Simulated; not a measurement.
H on a (110) slab of GaAs (F-43m (No. 216)), 4 planes, outer planes GaAs (top) and GaAs (bottom), its top face closed with Cl (H on the anions), its bottom face closed with H, 1 a cell of 45.6 Å², relaxed (it stands last):

```
CELL_PARAMETERS angstrom
8.02671 0.00000 0.00000
0.00000 5.67574 0.00000
0.00000 0.00000 27.06475
ATOMIC_POSITIONS crystal
Ga 0.25000 0.50000 0.34235
Ga 0.75000 0.50000 0.34235
As 0.50000 0.25000 0.34235
As 0.00000 0.25000 0.34235
Ga 0.50000 0.00000 0.41649
Ga 0.00000 0.00000 0.41649
As 0.75000 0.75000 0.41649
As 0.25000 0.75000 0.41649
Ga 0.75537 0.49802 0.48954
Ga 0.24463 0.49802 0.48954
As 0.00000 0.24158 0.49188
As 0.50000 0.25833 0.48889
Ga 0.00000 0.99110 0.56938
Ga 0.50000 0.03878 0.56649
As 0.26388 0.75742 0.56276
As 0.73612 0.75742 0.56276
H 0.25094 0.66309 0.29532
H 0.74906 0.66309 0.29532
H 0.50000 0.08952 0.29753
H 0.00000 0.09247 0.29705
Cl 0.00000 0.26489 0.62770
Cl 0.50000 0.22960 0.63617
H 0.26579 0.60712 0.60901
H 0.73421 0.60712 0.60901
H 0.50000 0.66954 0.55696
```

All numbers below come from DFT PBE+D3(BJ), scalar-relativistic, plane waves, PAW. Cutoff 420 eV; k points 2×3×1 on the computed 25-atom cell (Γ-centred); Gaussian smearing, width 0.05 eV; collinear spin. A dipole correction removes the field between periodic images along c.

It binds with 0.58 eV an atom against the clean slab and the free atom (no zero-point or thermal terms); its shortest contact is H–As 1.97 Å. Take first-order desorption with no barrier to adsorption, no reaction on the face and an assumed prefactor of 10^13 s⁻¹.

Q: How long does an atom stay at 473 K?

A: τ = ν⁻¹·exp(E/k_BT) with k_BT = 0.0408 eV: E/k_BT = 14.2, so τ ≈ 2×10^-7 s. At about one hit a site a second (10⁻⁶ mbar) the coverage is near τ × 1 s⁻¹, so a layer needs roughly 7×10^0 mbar.

Q: Where does its peak lie in a desorption experiment heated at 1 K/s?

A: The peak obeys E/(k_B·T_p²) = (ν/β)·exp(−E/k_BT_p). Solving gives T_p ≈ 211 K (E/k_BT_p = 31.8). An error of 0.1 eV in E moves it by about 36 K, and larger molecules have larger prefactors, which lowers it.

Q: Is this physisorption or chemisorption?

A: The tightest contact, H–As 1.97 Å, is 1.31 times the sum of covalent radii. That is longer than a single bond, but an atom with an unpaired electron can share it over such a distance, so this is a weak bond rather than plain physisorption, and semilocal functionals tend to overbind it. Leaving as a molecule, with a second adsorbate or an atom of the face, can cost less than leaving alone, which these figures don't count.

Wall time of the runs, where recorded: PBE+D3(BJ) single point (4 runs), 3.7 to 21 s each on 1 to 8 threads; PBE+D3(BJ) cell relaxation (2 runs, 2 atoms), 5.2 to 92 s each on 1 to 4 threads; PBE+D3(BJ) relaxation (3 runs, 24 to 25 atoms), 48 s to 9.6 min each on 4 to 8 threads. They ran on Intel Xeon 6975P-C (Granite Rapids) or Intel Xeon Platinum 8259CL (Skylake/Cascade Lake), where recorded. Launch command of the longest: `dft run input.yaml --threads 8 --pin off --max-ram 20480MiB --backend cpu --events-out ev --progress --plain --runs-dir out`. Each time covers all that its run computed. Some hosts were shared with other jobs. The program was a development build.
